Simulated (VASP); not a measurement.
# Al₂Pt: convergence, spin susceptibility from a Zeeman field

Al₂Pt, Fm-3m (no. 225), 3 atoms in the cell. LDA, Zeeman field on the spins; PAW potentials Pt, Al (LDA set). VASP 6.6.1.

Wanted: spin response within 6 %; stoner enhancement within 4 %.

POSCAR:
```
Al2Pt
1.0
    0.0000000000      2.9550000000      2.9550000000
    2.9550000000      0.0000000000      2.9550000000
    2.9550000000      2.9550000000      0.0000000000
Pt Al
1 2
Direct
    0.0000000000      0.0000000000      0.0000000000
    0.7500000000      0.7500000000      0.7500000000
    0.2500000000      0.2500000000      0.2500000000
```

The series start from Electronic algorithm: Normal; Cutoff (eV): 430; Field BEXT (eV): 0.01; SCF threshold (eV): 1e-7; Smearing: MP 0.1; k-point spacing (1/Å): 0.13. Each series keeps the choices made before it, and each single choice may use up half of a tolerance. Times cover all steps of a run.

## Electronic algorithm

| Electronic algorithm | Spin response (muB per atom per eV) | Stoner enhancement | Time (s) |
|---|---|---|---|
| Normal | 0.7093 | 1.318 | 73 |
| Fast | 0.7093 | 1.318 | 85 |

## Cutoff (eV)

| Cutoff (eV) | Spin response (muB per atom per eV) | Stoner enhancement |
|---|---|---|
| 300 | 0.7087 | 1.318 |
| 360 | 0.7093 | 1.318 |
| 430 | 0.7093 | 1.318 |
| 520 | 0.7093 | 1.318 |
| 600 (reference) | 0.709 | 1.318 |

## Field BEXT (eV)

| Field BEXT (eV) | Spin response (muB per atom per eV) | Stoner enhancement | Time (s) |
|---|---|---|---|
| 0.05 | 0.6499 | 1.262 | 40 |
| 0.02 | 0.6992 | 1.308 | 38 |
| 0.01 | 0.7087 | 1.318 | 42 |
| 0.005 (reference) | 0.7097 | 1.318 | 39 |

## SCF threshold (eV)

| SCF threshold (eV) | Spin response (muB per atom per eV) | Stoner enhancement | Time (s) |
|---|---|---|---|
| 1e-5 | 0.6974 | 1.305 | 31 |
| 1e-6 | 0.6974 | 1.305 | 36 |
| 1e-7 | 0.6992 | 1.308 | 38 |
| 1e-8 (reference) | 0.6995 | 1.309 | 42 |

## Smearing

| Smearing | Spin response (muB per atom per eV) | Stoner enhancement | Time (s) |
|---|---|---|---|
| MP 0.2 | 0.5365 | 1.241 | 34 |
| MP 0.1 | 0.6974 | 1.305 | 31 |
| Fermi-Dirac 0.026 | 0.6895 | 1.297 | 31 |
| tetrahedron (reference) | 0.4943 | 1.222 | 40 |

These runs use the 15 × 15 × 15 mesh, and narrower widths need denser meshes.

## k-point spacing (1/Å)

| k-point spacing (1/Å) | Spin response (muB per atom per eV) | Stoner enhancement | Time (s) |
|---|---|---|---|
| 0.25 | 0.5133 | 1.231 | 12 |
| 0.18 | 0.4935 | 1.223 | 18 |
| 0.13 | 0.4943 | 1.222 | 40 |
| 0.1 | 0.4903 | 1.22 | 58 |
| 0.08 (reference) | 0.486 | 1.219 | 106 |

## Question

The rows run from the loosest to the tightest (no order: electronic algorithm). For each series: choose the loosest value from which every tighter one stays within half of the tolerance; where there is no order, keep the first row unless others stay within half of the tolerance and take at least 30 % less time, and then take the fastest.

## Answer

- Electronic algorithm: Normal
- Cutoff (eV): 300
- Field BEXT (eV): 0.02
- SCF threshold (eV): 1e-5
- Smearing: tetrahedron, the last of the list; the one before it is off by more than half of the tolerance
- k-point spacing (1/Å): 0.18

- Field BEXT (eV): the looser choice saves no time here (38 s against 39 s for 0.005).

Also changed on the way: BEXT (eV): from 0.01 to 0.02.

## All choices together

| Input | Spin response (muB per atom per eV) | Stoner enhancement | Time (s) |
|---|---|---|---|
| mesh and threshold of an ordinary ground state (naive) | 0.921 | 1.354 | 6.8 |
| chosen settings | 0.4935 | 1.223 | 18 |
| reference settings throughout | 0.4853 | 1.217 | 364 |

The tolerance is met.

The naive input against the chosen one: 7 × 7 × 7 k points instead of 11 × 11 × 11; PREC left to the program instead of Accurate; ENCUT left to the program instead of 300; EDIFF 0.0001 instead of 1e-5; ISMEAR 1 instead of -5; SIGMA 0.2 instead of 0.1; BEXT 0.01 instead of 0.02.

## The input

INCAR.step1:
```
SYSTEM = Al2Pt
PREC     = Accurate       ! precision mode
ENCUT    = 300            ! plane-wave cutoff, eV
EDIFF    = 1E-5           ! SCF threshold, eV
NELM     = 200            ! most SCF steps
ALGO     = Normal         ! electronic algorithm
ISMEAR   = -5             ! smearing method
SIGMA    = 0.1            ! smearing width, eV
LREAL    = .False.        ! projectors in reciprocal space
LASPH    = .True.         ! aspherical terms in the spheres
LMAXMIX  = 4              ! l up to which the mixer works
LORBIT   = 11             ! projections on sites
LWAVE    = .False.        ! write WAVECAR
LCHARG   = .True.         ! write CHGCAR
GGA      = CA             ! functional
VOSKOWN  = 1            
ISPIN    = 2              ! spin polarisation
MAGMOM   = 3*0            ! initial moments
NBANDS   = 17             ! bands
```

INCAR.step2, as INCAR.step1 but for:
```
- LCHARG = .True.
+ LCHARG = .False.
+ BEXT = -0.02
+ ICHARG = 11
```

INCAR.step3, as INCAR.step2 but for:
```
- BEXT = -0.02
+ BEXT = 0.02
```

INCAR.step4, as INCAR.step3 but for:
```
- BEXT = 0.02
- ICHARG = 11
+ BEXT = -0.02
+ ICHARG = 1
```

INCAR.step5, as INCAR.step4 but for:
```
- BEXT = -0.02
+ BEXT = 0.02
```

KPOINTS:
```
Automatic mesh
0
Gamma
  11 11 11
  0 0 0
```

Commands (each step's output is kept before the next begins):
```
cat potpaw_LDA.64/Pt/POTCAR potpaw_LDA.64/Al/POTCAR > POTCAR
cp INCAR.step1 INCAR
mpirun -np 4 vasp_std > vasp.out
cp INCAR.step2 INCAR
mpirun -np 4 vasp_std > vasp.out
cp INCAR.step3 INCAR
mpirun -np 4 vasp_std > vasp.out
cp INCAR.step4 INCAR
mpirun -np 4 vasp_std > vasp.out
cp INCAR.step5 INCAR
mpirun -np 4 vasp_std > vasp.out
```

Limits: Smearing was compared on the starting mesh, so part of its differences there is mesh error; spin-orbit coupling isn't included.

The chosen input took VASP 6.6.1 18 s on 4 cores (Intel Xeon 6975P-C (Granite Rapids)), a shared host.
